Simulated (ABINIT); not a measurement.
# BW (Cmcm) in ABINIT: settings compared

The runs below take BW through relaxation of cell and atoms, single point, with LDA, PBEsol, PBE.

Program: ABINIT 10.8.3 (patched build). These are calculated values, not measurements. Logs are shortened: lines on timing, memory, paths and dates and some standing lists are left out, and cuts for length are marked. The log counts tension as positive stress, the text compression.

### Step 1. The structure

It takes space group Cmcm (No. 63, orthorhombic). The conventional cell has a = 3.162 Å, b = 8.482 Å, c = 3.095 Å, α = 90.00°, β = 90.00°, γ = 90.00°. Around W (site symmetry m2m) lie 7 B at 2.32 to 2.50 Å. B (site symmetry m2m) is surrounded by 2 B at 1.86 Å.

The cell comes from a database or a generator and needn't be the stable form of this composition.

### Step 2. Relaxation of cell and atoms, LDA

Input file run.abi:

```
# Pseudopotentials
pp_dirpath "./"
pseudos "W.LDA_PW-JTH.xml, B.LDA_PW-JTH.xml"

# Structure
acell 3*1.0
rprim
     2.9874794822    -8.0145470981     0.0000000000
     2.9874794822     8.0145470981     0.0000000000
     0.0000000000     0.0000000000     5.8489414061
ntypat 2
znucl 74 5
natom 4
typat 1 1 2 2
xred
     0.1446147700     0.8553852300     0.2500000000
     0.8553852300     0.1446147700     0.7500000000
     0.4389781600     0.5610218400     0.2500000000
     0.5610218400     0.4389781600     0.7500000000
chkprim 0
chksymtnons 0
tolsym 1.0e-6

# Plane-wave basis
ecut 435.382180 eV
pawecutdg 32.0
pawovlp -1

# k points
kptopt 1
ngkpt 9 9 9
nshiftk 1
shiftk 0.0 0.0 0.0

# Exchange and correlation
ixc 7

# Bands and occupations
nband 21
occopt 3
tsmear 0.05 eV

# SCF cycle
nstep 100
tolvrs 1.0e-9

# Output
iomode 3
prtwf 0
prtden 0
prteig 0
prtebands 0
enunit 2

# Relaxation
ionmov 2
ntime 60
tolmxf 0.0001
optcell 2
dilatmx 1.08
ecutsm 0.5
```

Potentials or basis: JTH PAW LDA v2.0.

Command:

```sh
> abinit run.abi > log 2>&1
```

run.abo:

```text
.Version 10.8.3 of ABINIT
 Symmetries : space group Cm c m (# 63); Bravais oC (1-face-center ortho.)
================================================================================
 Values of the parameters that define the memory need of the present run
     intxc =       0    ionmov =       2      iscf =      17    lmnmax =      18
     lnmax =       6     mgfft =      36  mpssoang =       3    mqgrid =    3001
     natom =       4  nloc_mem =       2    nspden =       1   nspinor =       1
    nsppol =       1      nsym =       8    n1xccc =       1    ntypat =       2
    occopt =       3   xclevel =       1
       mpw =        1092          nfft =       31104          nkpt =         125
 PAW method is used; the additional fine FFT grid is defined by:
   mgfftf=        48    nfftf =     82944
================================================================================
================================================================================

--------------------------------------------------------------------------------
------------- Echo of variables that govern the present computation ------------
--------------------------------------------------------------------------------
 -outvars: echo values of preprocessed input variables --------
            acell      1.0000000000E+00  1.0000000000E+00  1.0000000000E+00 Bohr
              amu      1.83850000E+02  1.08110000E+01
          chkprim           0
      chksymtnons           0
          dilatmx      1.08000000E+00
             ecut      1.60000000E+01 Hartree
           ecutsm      5.00000000E-01 Hartree
           enunit           2
           ionmov           2
                       outvar_i_n : Printing only first  50 k-points.
              ixc           7
                       outvar_i_n : Printing only first  50 k-points.
         kptrlatt        9    0    0      0    9    0      0    0    9
          kptrlen      5.26404727E+01
            natom           4
            nband          21
            ngfft          36      36      24
          ngfftdg          48      48      36
             nkpt         125
            nstep         100
             nsym           8
            ntime          60
           ntypat           2
                       prtocc : prtvol=0, do not print more k-points.
           occopt           3
          optcell           2
        pawecutdg      3.20000000E+01 Hartree
          pawovlp     -1.0000000000E+00
           prtden           0
        prtebands           0
           prteig           0
            prtwf           0
            rprim      2.9874794822E+00 -8.0145470981E+00  0.0000000000E+00
                       2.9874794822E+00  8.0145470981E+00  0.0000000000E+00
                       0.0000000000E+00  0.0000000000E+00  5.8489414061E+00
          spgroup          63
           tolmxf      1.00000000E-04
           tolsym      1.00000000E-06
           tolvrs      1.00000000E-09
           tsmear      1.83746611E-03 Hartree
            typat      1  1  2  2
           useylm           1
                       outvars : Printing only first  50 k-points.
           xangst      1.5809060589E+00  3.0144597408E+00  7.7378162448E-01
                       1.5809060589E+00 -3.0144597408E+00  2.3213448734E+00
                       1.5809060589E+00  5.1760136454E-01  7.7378162448E-01
                       1.5809060589E+00 -5.1760136454E-01  2.3213448734E+00
            xcart      2.9874794822E+00  5.6965033276E+00  1.4622353515E+00
                       2.9874794822E+00 -5.6965033276E+00  4.3867060546E+00
                       2.9874794822E+00  9.7812482139E-01  1.4622353515E+00
                       2.9874794822E+00 -9.7812482139E-01  4.3867060546E+00
             xred      1.4461477000E-01  8.5538523000E-01  2.5000000000E-01
                       8.5538523000E-01  1.4461477000E-01  7.5000000000E-01
                       4.3897816000E-01  5.6102184000E-01  2.5000000000E-01
                       5.6102184000E-01  4.3897816000E-01  7.5000000000E-01
            znucl       74.00000    5.00000

================================================================================

 chkinp: Checking input parameters for consistency.

================================================================================
== DATASET  1 ==================================================================

--- !DatasetInfo
iteration_state: {dtset: 1, }
dimensions: {natom: 4, nkpt: 125, mband: 21, nsppol: 1, nspinor: 1, nspden: 1, mpw: 1092, }
cutoff_energies: {ecut:  16.0, pawecutdg:  32.0, }
electrons: {nelect:   3.40000000E+01, charge:   0.00000000E+00, occopt:   3.00000000E+00, tsmear:   1.83746611E-03, }
meta: {optdriver: 0, ionmov: 2, optcell: 2, iscf: 17, paral_kgb: 0, }
...

[... 936 lines left out ...]

 ----iterations are completed or convergence reached----

 Mean square residual over all n,k,spin=   47.584E-12; max=  11.213E-08
 reduced coordinates (array xred) for    4 atoms
       0.144828599659      0.855171400341      0.250000000000
       0.855171400341      0.144828599659      0.750000000000
       0.439087802291      0.560912197709      0.250000000000
       0.560912197709      0.439087802291      0.750000000000
 rms dE/dt=  1.4906E-04; max dE/dt=  1.9005E-04; dE/dt below (all hartree)
    1       0.000190052511     -0.000190052511     -0.000000000000
    2      -0.000190052511      0.000190052511      0.000000000000
    3      -0.000174754244      0.000174754244      0.000000000000
    4       0.000174754244     -0.000174754244     -0.000000000000

 cartesian coordinates (angstrom) at end:
    1      1.56607051856225     2.98877687369139     0.76607353944118
    2      1.56607051856225    -2.98877687369139     2.29822061832354
    3      1.56607051856225     0.51257777980670     0.76607353944118
    4      1.56607051856225    -0.51257777980670     2.29822061832354

 cartesian forces (hartree/bohr) at end:
    1      0.00000000000000     0.00002390282511     0.00000000000000
    2     -0.00000000000000    -0.00002390282511    -0.00000000000000
    3     -0.00000000000000    -0.00002197876848    -0.00000000000000
    4      0.00000000000000     0.00002197876848     0.00000000000000
 frms,max,avg= 1.3256516E-05 2.3902825E-05   0.000E+00  0.000E+00  0.000E+00 h/b

 cartesian forces (eV/Angstrom) at end:
    1      0.00000000000000     0.00122913268667     0.00000000000000
    2     -0.00000000000000    -0.00122913268667    -0.00000000000000
    3     -0.00000000000000    -0.00113019371669    -0.00000000000000
    4      0.00000000000000     0.00113019371669     0.00000000000000
 frms,max,avg= 6.8167747E-04 1.2291327E-03   0.000E+00  0.000E+00  0.000E+00 e/A
 length scales=  8.483954039975  8.483954039975  5.790676727395 bohr
              =  4.489515133257  4.489515133257  3.064294157765 angstroms
 Fermi (or HOMO) energy (hartree) =   0.41871   Average Vxc (hartree)=  -0.50229
 Eigenvalues (hartree) for nkpt= 125  k points:
 kpt#   1, nband= 21, wtk=  0.00137, kpt=  0.0000  0.0000  0.0000 (reduced coord)
  -2.32401   -2.31963   -1.02688   -1.01133   -1.01109   -1.00214   -0.99504   -0.99457
  -0.10779    0.08180    0.20842    0.23035    0.24149    0.24658    0.31160    0.36867
   0.39104    0.41746    0.46168    0.46297    0.50185
      occupation numbers for kpt#   1
   2.00000    2.00000    2.00000    2.00000    2.00000    2.00000    2.00000    2.00000
   2.00000    2.00000    2.00000    2.00000    2.00000    2.00000    2.00000    2.00000
   2.00000    1.32936    0.00000    0.00000    0.00000
 prteigrs : prtvol=0 or 1, do not print more k-points.

 Fermi (or HOMO) energy (eV) =  11.39375   Average Vxc (eV)= -13.66809
 Eigenvalues (   eV  ) for nkpt= 125  k points:
 kpt#   1, nband= 21, wtk=  0.00137, kpt=  0.0000  0.0000  0.0000 (reduced coord)
 -63.23944  -63.12028  -27.94278  -27.51968  -27.51311  -27.26968  -27.07634  -27.06375
  -2.93318    2.22594    5.67144    6.26808    6.57116    6.70985    8.47917   10.03202
  10.64084   11.35954   12.56298   12.59798   13.65604
 prteigrs : prtvol=0 or 1, do not print more k-points.

--- !EnergyTerms
iteration_state     : {dtset: 1, itime: 8, icycle: 1, }
comment             : Components of total free energy in Hartree
kinetic             :  1.75275038675086E+01
hartree             :  2.13462923084019E+01
xc                  : -1.76603503931754E+01
Ewald energy        : -1.26627076323334E+02
psp_core            :  1.25558154979996E+01
local_psp           : -5.84189681257731E+01
PAW spherical_terms :  6.78729787050997E+00
internal            : -1.44489485297863E+02
'-kT*entropy'       : -4.21083973582518E-04
total_energy        : -1.44489906381836E+02
total_energy_eV     : -3.93177065120178E+03
...

--- !EnergyTermsDC
iteration_state     : {dtset: 1, itime: 8, icycle: 1, }
comment             : '"Double-counting" decomposition of free energy'
band_energy         : -1.76143595769202E+01
Ewald energy        : -1.26627076323334E+02
psp_core            :  1.25558154979996E+01
xc_dc               : -2.73685069678475E+01
PAW spherical_terms :  1.45646382579547E+01
internal            : -1.44489489112148E+02
'-kT*entropy'       : -4.21083973582518E-04
total_energy_dc     : -1.44489910196121E+02
total_energy_dc_eV  : -3.93177075499376E+03
...

--- !EnergyTermsWithPAWCore
iteration_state     : {dtset: 1, itime: 8, icycle: 1, }
comment             : 'Components of total free energy, including PAW core contributions'
Total energy        : -3.23164268381135E+04
Total energy DC     : -3.23164268419278E+04
Total energy (eV)   : -8.79374772781894E+05
Total energy DC (eV): -8.79374772885686E+05
...

 rms coord change=  1.3874E-04   atom, delta coord (reduced):
     1        0.000213829659     -0.000213829659      0.000000000000
     2       -0.000213829659      0.000213829659      0.000000000000
     3        0.000109642291     -0.000109642291      0.000000000000
     4       -0.000109642291      0.000109642291      0.000000000000

 Cartesian components of stress tensor (hartree/bohr^3)
  sigma(1 1)= -6.84682449E-07  sigma(3 2)=  0.00000000E+00
  sigma(2 2)= -4.02963625E-07  sigma(3 1)=  0.00000000E+00
  sigma(3 3)=  2.44926096E-07  sigma(2 1)=  0.00000000E+00

-Cartesian components of stress tensor (GPa)         [Pressure=  8.2646E-03 GPa]
- sigma(1 1)= -2.01440531E-02  sigma(3 2)=  0.00000000E+00
- sigma(2 2)= -1.18555992E-02  sigma(3 1)=  0.00000000E+00
- sigma(3 3)=  7.20597452E-03  sigma(2 1)=  0.00000000E+00

== END DATASET(S) ==============================================================
================================================================================

 -outvars: echo values of variables after computation  --------
            acell      8.4839540400E+00  8.4839540400E+00  5.7906767274E+00 Bohr
           etotal     -1.4448991020E+02
            fcart      4.9978680115E-21  2.3902825113E-05  5.2312122031E-29
                      -7.2875760519E-21 -2.3902825113E-05 -1.7437374010E-29
                      -8.9585273705E-21 -2.1978768482E-05 -8.7186870051E-29
                       1.1248235411E-20  2.1978768482E-05  5.2312122031E-29
            rprim      3.4882843071E-01 -9.3718660145E-01  0.0000000000E+00
                       3.4882843071E-01  9.3718660145E-01  0.0000000000E+00
                       0.0000000000E+00  0.0000000000E+00  1.0000000000E+00
           strten     -6.8468244941E-07 -4.0296362534E-07  2.4492609568E-07
                       0.0000000000E+00  0.0000000000E+00  0.0000000000E+00
           xangst      1.5660705186E+00  2.9887768737E+00  7.6607353944E-01
                       1.5660705186E+00 -2.9887768737E+00  2.2982206183E+00
                       1.5660705186E+00  5.1257777981E-01  7.6607353944E-01
                       1.5660705186E+00 -5.1257777981E-01  2.2982206183E+00
             xred      1.4482859966E-01  8.5517140034E-01  2.5000000000E-01
                       8.5517140034E-01  1.4482859966E-01  7.5000000000E-01
                       4.3908780229E-01  5.6091219771E-01  2.5000000000E-01
                       5.6091219771E-01  4.3908780229E-01  7.5000000000E-01
 Calculation completed.
```

Wall time 7.1 min (1 thread of Intel Xeon 6975P-C (Granite Rapids), shared host); peak memory 0.18 GiB.

Results:

* Free energy: -3931.7708 eV
* Relaxed volume: 10.10 Å³/atom
* Relaxed cell: a = 4.490 Å, b = 4.490 Å, c = 3.064 Å, α = 90.00°, β = 90.00°, γ = 139.17°
* Space group after relaxing (to 0.05 Å): Cmcm (No. 63)
* Energy gained by relaxing: 8.7 meV/atom
* Ionic steps: 8
* Pressure after relaxing: 0.0 GPa
* Band gap on the k mesh: none (metal or under the smearing width)
* Valence electrons inside the program's atomic spheres: W 11.94; B 1.90

Step by step:
| step | energy change (eV) | largest force (eV/Å) | pressure (GPa) | volume (Å³) |
| --- | --- | --- | --- | --- |
| 1 | 0.0000 | 0.0248 | -9.65 | 41.50 |
| 2 | -0.0342 | 0.0715 | 0.92 | 40.29 |
| 3 | -0.0345 | 0.0416 | -0.03 | 40.39 |
| 4 | -0.0346 | 0.0244 | -0.07 | 40.39 |
| 5 | -0.0346 | 0.0084 | -0.02 | 40.39 |
| 6 | -0.0346 | 0.0073 | 0.00 | 40.38 |
| 7 | -0.0346 | 0.0026 | 0.02 | 40.38 |
| 8 | -0.0346 | 0.0012 | 0.01 | 40.38 |

Final structure:
```
CELL_PARAMETERS angstrom
1.56607 -4.20751 0.00000
1.56607 4.20751 0.00000
0.00000 0.00000 3.06429
ATOMIC_POSITIONS crystal
W 0.14483 0.85517 0.25000
W 0.85517 0.14483 0.75000
B 0.43909 0.56091 0.25000
B 0.56091 0.43909 0.75000
```

Spin-orbit coupling is left out, which matters for the levels of W.

### Step 3. Relaxation of cell and atoms, PBEsol

run.abi, as its differences from that of step 2:

```diff
@@ -2,3 +2,3 @@
 pp_dirpath "./"
-pseudos "W.LDA_PW-JTH.xml, B.LDA_PW-JTH.xml"
+pseudos "W.GGA_PBE-JTH.xml, B.GGA_PBE-JTH.xml"
 
@@ -26,2 +26,3 @@
 pawecutdg 32.0
+pawxcdev 0
 pawovlp -1
@@ -30,3 +31,3 @@
 kptopt 1
-ngkpt 9 9 9
+ngkpt 6 6 6
 nshiftk 1
@@ -35,3 +36,3 @@
 # Exchange and correlation
-ixc 7
+ixc -116133
 
@@ -57,3 +58,3 @@
 ntime 60
-tolmxf 0.0001
+tolmxf 5.0e-5
 optcell 2
```

Potentials or basis: JTH PAW PBE v2.0.

Command:

```sh
> abinit run.abi > log 2>&1
```

Wall time 3.3 min (1 thread of Intel Xeon 6975P-C (Granite Rapids), shared host); peak memory 0.16 GiB.

It converged, with:

```yaml
Free_energy: -3917.3742 eV
Relaxed_volume: 10.29 Å³/atom
Relaxed_cell: a = 4.532 Å, b = 4.532 Å, c = 3.078 Å, α = 90.00°, β = 90.00°, γ = 139.36°
Space_group_after_relaxing_to_0.05_Å: Cmcm (No. 63)
Energy_gained_by_relaxing: 1.0 meV/atom
Ionic_steps: 8
Pressure_after_relaxing: 0.0 GPa
Band_gap_on_the_k_mesh: none (metal or under the smearing width)
Valence_electrons_inside_the_program's_atomic_spheres: W 11.89; B 1.86
```

The path:
| step | energy change (eV) | largest force (eV/Å) | pressure (GPa) | volume (Å³) |
| --- | --- | --- | --- | --- |
| 1 | 0.0000 | 0.0467 | -2.76 | 41.50 |
| 2 | -0.0033 | 0.0659 | 0.23 | 41.15 |
| 3 | -0.0036 | 0.0486 | 0.15 | 41.16 |
| 4 | -0.0040 | 0.0209 | 0.00 | 41.17 |
| 5 | -0.0040 | 0.0186 | -0.01 | 41.17 |
| 6 | -0.0041 | 0.0056 | -0.01 | 41.17 |
| 7 | -0.0041 | 0.0041 | 0.00 | 41.17 |
| 8 | -0.0041 | 0.0006 | 0.00 | 41.17 |

Final structure:
```
CELL_PARAMETERS angstrom
1.57348 -4.24958 0.00000
1.57348 4.24958 0.00000
0.00000 0.00000 3.07830
ATOMIC_POSITIONS crystal
W 0.14504 0.85496 0.25000
W 0.85496 0.14504 0.75000
B 0.43907 0.56093 0.25000
B 0.56093 0.43907 0.75000
```

Levels at points of the mesh, in eV from the Fermi level:
| k point | band 13 | band 14 | band 15 | band 16 | band 17 | band 18 | band 19 | band 20 | band 21 |
| --- | --- | --- | --- | --- | --- | --- | --- | --- | --- |
| (0.00, 0.00, 0.00) | -4.72 | -4.57 | -2.91 | -1.29 | -0.67 | 0.01 | 1.14 | 1.22 | 2.23 |
| (0.50, 0.00, 0.00) | -5.37 | -4.41 | -3.13 | -2.52 | -0.74 | -0.03 | 1.37 | 1.53 | 2.43 |
| (0.50, 0.50, 0.00) | -4.78 | -4.73 | -3.67 | -0.62 | -0.23 | 0.81 | 0.95 | 2.03 | 2.15 |
| (0.00, 0.00, 0.50) | -5.20 | -5.20 | -3.83 | -3.83 | 2.16 | 2.16 | 2.49 | 2.49 | 3.22 |
| (0.50, 0.00, 0.50) | -5.29 | -5.29 | -3.17 | -3.17 | 2.28 | 2.28 | 2.85 | 2.85 | 5.73 |
| (0.50, 0.50, 0.50) | -3.98 | -3.98 | -3.38 | -3.38 | -1.16 | -1.16 | -0.06 | -0.06 | 2.61 |

Caveat: the PAW data sets were made with another functional, which shifts forces and pressure a little.

### Step 4. Single point, PBE

Input file run.abi:

```
# Pseudopotentials
pp_dirpath "./"
pseudos "W.upf, B.upf"

# Structure
acell 8.5532449306 8.5532449306 5.8489414061
rprim
     0.3492802447    -0.9370183086     0.0000000000
     0.3492802447     0.9370183086     0.0000000000
     0.0000000000     0.0000000000     1.0000000000
ntypat 2
znucl 74 5
natom 4
typat 1 1 2 2
xred
     0.1446147700     0.8553852300     0.2500000000
     0.8553852300     0.1446147700     0.7500000000
     0.4389781600     0.5610218400     0.2500000000
     0.5610218400     0.4389781600     0.7500000000
chkprim 0
chksymtnons 0
tolsym 1.0e-6

# Plane-wave basis
ecut 30.0

# k points
kptopt 1
ngkpt 7 7 7
nshiftk 1
shiftk 0.0 0.0 0.0

# Exchange and correlation
ixc 11

# Bands and occupations
nband 21
occopt 3
tsmear 0.00183747

# SCF cycle
nstep 100
tolvrs 1.0e-10

# Output
iomode 3
prtwf 0
prteig 0
prtebands 0
prtden 1
prtvha 1
prtvclmb 1
prtpot 1
prtelf 1
```

Potentials or basis: PseudoDojo NC SR PBE v0.4.1 standard.

Command:

```sh
> mpirun --bind-to none -np 4 abinit run.abi > log 2>&1
```

Run time: 37 s. Hardware: 4 MPI ranks of Arm Neoverse V2, shared host; peak memory 0.32 GiB.

The run converged. Its results:

- Free energy: -4289.5649 eV
- Pressure: 3.3 GPa
- Largest force: 0.149 eV/Å
- Band gap on the k mesh: none (metal or under the smearing width)
- Valence electrons inside the program's atomic spheres: W 10.23; B 2.76

Forces in eV/Å, atoms in the order of the input:
```
W    0.000 -0.149  0.000
W    0.000  0.149  0.000
B    0.000 -0.029  0.000
B    0.000  0.029  0.000
```

Stress tensor (GPa, compression positive):
```
4.16 0.00 0.00
0.00 3.36 0.00
0.00 0.00 2.34
```

Levels at points of the mesh, in eV from the Fermi level:
| k point | band 14 | band 15 | band 16 | band 17 | band 18 | band 19 | band 20 | band 21 |
| --- | --- | --- | --- | --- | --- | --- | --- | --- |
| (0.00, 0.00, 0.00) | -4.55 | -2.80 | -1.30 | -0.73 | 0.01 | 1.18 | 1.19 | 2.24 |

Spin-orbit coupling is left out, which matters for the levels of W.

### Step 5. Summary

```tsv
task	level	potentials or basis	cell	k mesh	cutoff (eV)	cell freedom (optcell)	cutoff smearing ecutsm (Ha)	optimiser (ionmov)	force stop (Ha/bohr)	fine-grid cutoff	gap on the mesh (eV)	pressure (GPa)	relaxed volume (Å³/atom)
relaxation of cell and atoms	LDA	JTH PAW LDA v2.0	relaxed	9 × 9 × 9	435	2	0.5	2	0.0001	870.764 eV	none	0.0	10.10
relaxation of cell and atoms	PBEsol	JTH PAW PBE v2.0	relaxed	6 × 6 × 6	435	2	0.5	2	5e-05	870.764 eV	none	0.0	10.29
single point	PBE	PseudoDojo NC SR PBE v0.4.1 standard	as given	7 × 7 × 7	816	-	-	-	-	-	none	3.3	-
```

Alike in all rows: no spin polarisation; smearing fermi-dirac 0.05 eV.

Caveats: the PAW data sets were made with another functional, which shifts forces and pressure a little (some runs).

Total energies depend on the potentials used, so only differences within one code and one set of settings carry meaning.
